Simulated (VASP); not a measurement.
# B2W (P6/mmm) in VASP: settings compared, part 2 of 2

VASP 6.6.1. The steps go on from the part before.

**3. Optical spectrum, PBE+D4+U**

Input file INCAR:

```
PREC = Normal
ENCUT = 700
EDIFF = 1E-7
ISMEAR = 0
SIGMA = 0.01
LREAL = F
LASPH = T
NELM = 80
ALGO = Normal
ISIF = 2
LWAVE = F
LCHARG = F
LMAXMIX = 4
LDAU = T
LDAUTYPE = 2
LDAUL = 2 -1
LDAUU = 1 0
LDAUJ = 0 0
LDAUPRINT = 1
GGA = PE
IVDW = 13
LOPTICS = T
NBANDS = 11
NEDOS = 1000
CSHIFT = 0.1
```

Input file B2W.cif:

```cif
data_B2W
_cell_length_a 3.02000000
_cell_length_b 3.02000000
_cell_length_c 3.05000000
_cell_angle_alpha 90.00000000
_cell_angle_beta 90.00000000
_cell_angle_gamma 120.00000000
_space_group_name_H-M_alt 'P6/mmm'
_space_group_name_Hall '-P 6 2'
_space_group_IT_number 191
loop_
_space_group_symop_operation_xyz
'x,y,z'
'-x,-y,-z'
'x-y,x,z'
'-x+y,-x,-z'
'-y,x-y,z'
'y,-x+y,-z'
'-x,-y,z'
'x,y,-z'
'-x+y,-x,z'
'x-y,x,-z'
'y,-x+y,z'
'-y,x-y,-z'
'-y,-x,-z'
'y,x,z'
'-x,-x+y,-z'
'x,x-y,z'
'-x+y,y,-z'
'x-y,-y,z'
'y,x,-z'
'-y,-x,z'
'x,x-y,-z'
'-x,-x+y,z'
'x-y,-y,-z'
'-x+y,y,z'
loop_
_atom_site_label
_atom_site_type_symbol
_atom_site_symmetry_multiplicity
_atom_site_Wyckoff_symbol
_atom_site_fract_x
_atom_site_fract_y
_atom_site_fract_z
_atom_site_occupancy
W1 W 1 a 0.0000000000 0.0000000000 0.0000000000 1
B1 B 2 d 0.6666666667 0.3333333333 0.5000000000 1
```

Input file KPOINTS:

```
Automatic mesh
0
Gamma
  10 10 9
```

Input file POSCAR:

```
W  B 
 1.0000000000000000
     3.0200000000000000    0.0000000000000000    0.0000000000000000
    -1.5099999999999993    2.6153967194290049    0.0000000000000000
     0.0000000000000000    0.0000000000000000    3.0499999999999998
 W   B  
   1   2
Cartesian
  0.0000000000000000  0.0000000000000000  0.0000000000000000
  1.5100000001510001  0.8717989063891550  1.5249999999999999
 -0.0000000001509997  1.7435978130398500  1.5249999999999999
```

Potentials or basis: VASP PAW PBE potentials, release 64 (W_sv, B).

The run is started by

```bash
> ase convert -i cif -o vasp B2W.cif POSCAR
> cat potpaw_PBE.64/W_sv/POTCAR potpaw_PBE.64/B/POTCAR > POTCAR
> mpirun -np 1 vasp_std > vasp.out
```

OUTCAR:

```text
PREC = Normal
   ENCUT = 700
   EDIFF = 1E-7
   ISMEAR = 0
   LREAL = F
   LASPH = T
   NELM = 80
   ISIF = 2
   GGA = PE
   IVDW = 13

 ion  position               nearest neighbor table
   1  0.000  0.000  0.000-   2 2.32   3 2.32   2 2.32   3 2.32   3 2.32   3 2.32   2 2.32   2 2.32
                             2 2.32   2 2.32   3 2.32   3 2.32
   2  0.667  0.333  0.500-   3 1.74   3 1.74   3 1.74   1 2.32   1 2.32   1 2.32   1 2.32   1 2.32
                             1 2.32
   3  0.333  0.667  0.500-   2 1.74   2 1.74   2 1.74   1 2.32   1 2.32   1 2.32   1 2.32   1 2.32
                             1 2.32

  LATTYP: Found a hexagonal cell.
 ALAT       =     3.0200000000
 C/A-ratio  =     1.0099337748

  Lattice vectors:

 A1 = (   3.0200000000,   0.0000000000,   0.0000000000)
 A2 = (  -1.5100000000,   2.6153967194,   0.0000000000)
 A3 = (   0.0000000000,   0.0000000000,   3.0500000000)

Analysis of symmetry for initial positions (statically):
=====================================================================
 Subroutine PRICEL returns:
 Original cell was already a primitive cell.

 Routine SETGRP: Setting up the symmetry group for a
 hexagonal supercell.

 Subroutine GETGRP returns: Found 24 space group operations
 (whereof 24 operations were pure point group operations)
[... 576 lines left out ...]
     -0.00000      1.74360      1.52500        -0.000000      0.000000      0.000000
 -----------------------------------------------------------------------------------
    total drift:                               -0.000000      0.000000      0.000000

  FREE ENERGIE OF THE ION-ELECTRON SYSTEM (eV)
  ---------------------------------------------------
  free  energy   TOTEN  =       -26.5526074843 eV

  energy  without entropy=      -26.5524809268  energy(sigma->0) =      -26.55254421

 electrical conductivity sigma (Mega S m-1) (frequency dependency in vasprun.xml)
  --------------------------------------------------------------------------------------
       0.086       0.000       0.000
       0.000       0.086      -0.000
       0.000       0.000       0.094

  frequency dependent IMAGINARY DIELECTRIC FUNCTION (independent particle, no local field effects) density-density
     E(ev)      X         Y         Z        XY        YZ        ZX
  --------------------------------------------------------------------------------------------------------------
     0.00000     0.00000     0.00000     0.00000     0.00000     0.00000     0.00000
     0.94934    38.84079    38.84079    25.11680     0.00000    -0.00000    -0.00000
     1.89868    20.86790    20.86790     7.40872     0.00000     0.00000    -0.00000
     2.84801     3.13599     3.13599     2.11083     0.00000     0.00000     0.00000
     3.79735     0.65260     0.65260     0.52887     0.00000     0.00000    -0.00000
     4.74669     0.81954     0.81954     2.13857     0.00000     0.00000    -0.00000
[... 92 lines left out ...]
    93.03511     0.00006     0.00006     0.00005     0.00000    -0.00000     0.00000
    93.98444     0.00006     0.00006     0.00005     0.00000    -0.00000     0.00000

  frequency dependent      REAL DIELECTRIC FUNCTION (independent particle, no local field effects) density-density
     E(ev)        X           Y           Z          XY          YZ          ZX
  --------------------------------------------------------------------------------------------------------------
     0.00000    80.02602    80.02602    37.09104     0.00000     0.00000    -0.00000
     0.94934   -51.41047   -51.41047   -32.06181    -0.00000    -0.00000    -0.00000
     1.89868   -10.06063   -10.06063     0.97904    -0.00000     0.00000     0.00000
     2.84801    -7.92074    -7.92074    -4.71957    -0.00000    -0.00000     0.00000
     3.79735    -1.87682    -1.87682     1.29184    -0.00000    -0.00000     0.00000
     4.74669    -0.05637    -0.05637     3.27038    -0.00000     0.00000    -0.00000
[... 92 lines left out ...]
    93.03511     0.97518     0.97518     0.97731    -0.00000    -0.00000     0.00000
    93.98444     0.97572     0.97572     0.97780    -0.00000    -0.00000     0.00000

  frequency dependent IMAGINARY DIELECTRIC FUNCTION (independent particle, no local field effects) current-current
     E(ev)      X         Y         Z        XY        YZ        ZX
  --------------------------------------------------------------------------------------------------------------
     0.00000   169.51523   169.51523    75.92746     0.00000    -0.00000     0.00000
     0.94934    26.58639    26.58639    17.64792     0.00000    -0.00000     0.00000
     1.89868    19.96293    19.96293     7.33075     0.00000    -0.00000     0.00000
     2.84801     2.47816     2.47816     1.68947     0.00000    -0.00000    -0.00000
     3.79735     0.50035     0.50035     0.54094     0.00000     0.00000    -0.00000
     4.74669     0.77647     0.77647     2.24027     0.00000     0.00000     0.00000
[... 92 lines left out ...]
    93.03511     0.00000     0.00000     0.00000     0.00000    -0.00000    -0.00000
    93.98444     0.00000     0.00000     0.00000     0.00000    -0.00000    -0.00000

  frequency dependent      REAL DIELECTRIC FUNCTION (independent particle, no local field effects) current-current
     E(ev)        X           Y           Z          XY          YZ          ZX
  --------------------------------------------------------------------------------------------------------------
     0.00000    74.40787    74.40787    34.49213     0.00000    -0.00000     0.00000
     0.94934   -57.25339   -57.25339   -35.87926    -0.00000    -0.00000     0.00000
     1.89868   -11.94142   -11.94142     0.19859    -0.00000    -0.00000    -0.00000
     2.84801    -8.02491    -8.02491    -4.74895    -0.00000     0.00000    -0.00000
     3.79735    -1.83586    -1.83586     1.30539    -0.00000     0.00000    -0.00000
     4.74669    -0.04394    -0.04394     3.22705    -0.00000     0.00000    -0.00000
[... 92 lines left out ...]
    93.03511     0.97530     0.97530     0.97739    -0.00000     0.00000    -0.00000
    93.98444     0.97583     0.97583     0.97788    -0.00000     0.00000    -0.00000
```

OSZICAR:

```text
N       E                     dE             d eps       ncg     rms          rms(c)
DAV:   1     0.146150557402E+03    0.14615E+03   -0.13020E+04  1540   0.244E+03
DAV:   2    -0.192613458114E+02   -0.16541E+03   -0.16303E+03  1609   0.509E+02
DAV:   3    -0.283453998233E+02   -0.90841E+01   -0.87488E+01  1936   0.831E+01
[... 13 lines left out ...]
DAV:  17    -0.250309283513E+02   -0.86824E-06   -0.86794E-06   863   0.592E-04    0.594E-05
DAV:  18    -0.250309288443E+02   -0.49302E-06   -0.49423E-06   863   0.332E-04    0.456E-05
DAV:  19    -0.250309291258E+02   -0.28153E-06   -0.28219E-06   854   0.279E-04    0.278E-05
DAV:  20    -0.250309292874E+02   -0.16161E-06   -0.16073E-06   848   0.168E-04    0.218E-05
DAV:  21    -0.250309293799E+02   -0.92487E-07   -0.92014E-07   842   0.153E-04
   1 F= -.26552607E+02 E0= -.26552544E+02  d E =-.126557E-03
 imaginary and real dielectric function
```

What came out:

- Free energy: -26.5526 eV
- Pressure: 30.5 GPa
- Dispersion energy per atom: -0.507 eV

Levels at points of the mesh, in eV from the Fermi level:
```csv
k point,band 6,band 7,band 8,band 9,band 10,band 11
"(0.00, 0.00, 0.00)",-6.32,-6.32,-6.19,-3.84,0.39,0.39
"(0.50, 0.00, 0.00)",-11.41,-6.47,-6.41,-5.61,-0.63,1.40
```

Dielectric function (mean over the directions given):
| energy (eV) | real part | imaginary part |
| --- | --- | --- |
| 0.28 | 75.20 | 8.75 |
| 0.76 | -20.52 | 153.34 |
| 1.23 | -6.29 | 14.23 |
| 1.71 | -5.58 | 22.40 |
| 2.28 | -8.90 | 11.98 |
| 2.75 | -8.55 | 3.61 |
| 3.23 | -4.38 | 1.00 |
| 3.80 | -0.82 | 0.61 |
| 4.27 | 0.34 | 0.99 |
| 4.75 | 1.05 | 1.26 |
| 5.32 | 1.77 | 2.32 |
| 5.79 | 3.03 | 1.66 |
| 6.27 | 2.72 | 5.14 |
| 6.84 | 1.83 | 4.58 |
| 7.31 | -1.28 | 4.67 |
| 7.78 | -3.00 | 4.52 |
| 8.26 | -2.14 | 2.57 |
| 8.83 | -1.05 | 2.84 |
| 9.30 | -1.76 | 1.57 |
| 9.78 | -1.65 | 1.37 |
| 10.35 | -1.40 | 0.45 |
| 10.82 | -0.90 | 0.51 |
| 11.30 | -0.62 | 0.38 |
| 11.87 | -0.57 | 0.18 |
| 12.34 | -0.34 | 0.14 |
| 12.82 | -0.16 | 0.09 |
| 13.39 | -0.01 | 0.10 |
| 13.86 | 0.13 | 0.09 |
| 14.34 | 0.12 | 0.11 |
| 14.81 | 0.17 | 0.12 |
| 15.38 | 0.24 | 0.04 |
| 15.85 | 0.32 | 0.03 |
| 16.33 | 0.37 | 0.02 |
| 16.90 | 0.43 | 0.01 |
| 17.37 | 0.47 | 0.01 |
| 17.85 | 0.51 | 0.01 |
| 18.42 | 0.55 | 0.01 |
| 18.89 | 0.58 | 0.01 |
| 19.37 | 0.61 | 0.01 |
| 19.94 | 0.64 | 0.00 |

Eigenvalues of the final occupation matrices:
```tsv
site	spin	trace	eigenvalues
site 1 d	1	1.88	0.36 0.37 0.37 0.39 0.39
site 1 d	2	1.88	0.36 0.37 0.37 0.39 0.39
```

Caveat: the pressure on the cell as given is tens of GPa; the bands computed are all filled at some k points, so no gap is given; spectra need much finer meshes, so this one isn't converged; independent-particle spectra lack excitons; the U is typed as a test and isn't derived for this compound.
